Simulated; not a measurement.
Free-standing chains of the atoms of CoN, named by their start (strip: triangular double chain, ladder: square double chain); atoms and period are relaxed, and energies count from relaxed bulk CoN (F-43m, 9.58 Å³/atom, gap on the mesh 0.00 eV).

Level of theory: DFT PBE, scalar-relativistic, plane waves, PAW.

Cutoff 420 eV, Gaussian smearing of 0.05 eV, energies at zero smearing, symmetry of each start kept, collinear spin where a moment is listed.

```json
{"start": "linear chain", "atoms": "2", "k mesh": "1×1×19", "excess energy (eV per host atom)": "1.502", "period (Å)": "3.393", "highest filled level or Fermi level under vacuum (eV)": "5.23", "size of the moment (μB per cell)": "1.89"}
{"start": "dimerised chain", "atoms": "2", "k mesh": "1×1×19", "excess energy (eV per host atom)": "1.502", "period (Å)": "3.393", "highest filled level or Fermi level under vacuum (eV)": "5.23", "size of the moment (μB per cell)": "1.89"}
{"start": "zigzag chain", "atoms": "2", "k mesh": "1×1×22", "excess energy (eV per host atom)": "1.438", "period (Å)": "2.872", "highest filled level or Fermi level under vacuum (eV)": "5.31", "size of the moment (μB per cell)": "1.27"}
{"start": "ladder chain", "atoms": "4", "k mesh": "1×1×19", "excess energy (eV per host atom)": "0.615", "period (Å)": "3.422", "highest filled level or Fermi level under vacuum (eV)": "5.38", "size of the moment (μB per cell)": "0.00"}
{"start": "strip chain*", "atoms": "2", "k mesh": "1×1×36", "excess energy (eV per host atom)": "1.439", "period (Å)": "2.871", "highest filled level or Fermi level under vacuum (eV)": "5.31", "size of the moment (μB per cell)": "1.22"}
```

Zero in every row: gap on the mesh (eV).

* ends far from its start.

Moments started parallel, and an antiferromagnetic order may lie lower.

Each run keeps its start's symmetry and one magnetic start, so lower states can exist. Rows stand on unlike meshes and boxes, so starts that end alike can differ by a few hundredths of an eV per atom.

Cost: 5 runs of about 12 core-minutes in all, on Intel Xeon 6975P-C (Granite Rapids) (shared hosts).